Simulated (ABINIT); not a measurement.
TaN:

```xyz
2
Lattice="0.0000 2.2113 2.2113 2.2113 0.0000 2.2113 2.2113 2.2113 0.0000" Properties=species:S:1:pos:R:3 pbc="T T T"
Ta    2.2113    2.2113    2.2113
N     0.0000    0.0000    0.0000
```

The cell comes from a database or a generator and needn't be the stable form of this composition.

Program: ABINIT 10.8.3 (patched build). Alike in all runs: task single point; potentials or basis JTH PAW PBE v2.0; no spin polarisation; cell as given; k mesh 10 × 10 × 10; cutoff (eV) 844; smearing fermi-dirac 0.05 eV.

Task: Order these runs on this cell by their pressure, lowest first.
A. level AM05
B. level RPBE
C. level BLYP
D. level WC
E. level LDA

Result: E (-16.8 GPa), A (-12.3 GPa), D (-9.0 GPa), B (2.9 GPa), C (10.0 GPa).

Caveats: the PAW data sets were made with another functional, which shifts forces and pressure a little.

Runs at the PBE level aren't shown here.

Time and hardware: 5 timed runs behind this (inputs of 2 atoms) took 32 to 45 s of wall time each (median 37 s), on one thread of Arm Neoverse V2. The hosts were shared, so the times are rough.
